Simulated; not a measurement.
Which way does AgBr + KCl ⇌ AgCl + KBr run?

Plane-wave DFT with scalar-relativistic PAW potentials, cutoff 420 eV, Γ-centred meshes chosen by cell and gap, Gaussian smearing with energies taken to zero width. Every cell was relaxed (cell and atoms) in a run of its own, within the symmetry of its start. Functional: PBE.

Total energies hold large constants for each element; a whole number of eV per atom of each element is taken off below, which cancels in a balanced reaction.

```tsv
compound	lowest structure computed	structures tried	V (Å³/atom)	gap on mesh (eV)	E (eV per formula unit, common shift removed)
AgBr	P6_3mc	8	31.44	1.14	-0.4461
KCl	Fm-3m	5	32.43	5.05	-4.2261
AgCl	P6_3mc	10	27.83	1.31	-0.9515
KBr	Fm-3m	2	37.59	4.32	-3.5040
```

Problem. Work out the reaction energy at 0 K.

Solution. ΔE = E(AgCl) + E(KBr) − E(AgBr) − E(KCl) = 0.217 eV, or 21 kJ per mole of reaction (54 meV/atom). The left side is lower: Ag takes Br and K takes Cl. Pauling's electronegativities (K 0.82, Ag 1.93; Br 2.96, Cl 3.16) would pair K with Cl, the most ionic bond; the result follows that. All four are computed as solids; where they are solids at ordinary conditions entropy changes little. A lower structure that wasn't tried would shift the value, and mixed crystals may lie lower than either side. This functional puts AgBr lowest in P6_3mc, which isn't its usual phase at room temperature. This functional puts AgCl lowest in P6_3mc, which isn't its usual phase at room temperature.

An odd mesh misses points on the zone edge, so a gap read on it can be too wide.

Cost: 4 timed runs behind this (PBE cell relaxation; inputs of 2 to 4 atoms) took 1.5 to 36 s of wall time each, on 1 to 8 threads of various Arm Neoverse and Intel Xeon processors. Launch command of the longest: `dft run input.yaml --threads 1 --pin off --max-ram 2560MiB --backend cpu --events-out ev --progress --plain --runs-dir out`. The hosts were shared with other jobs. The program was a development build.
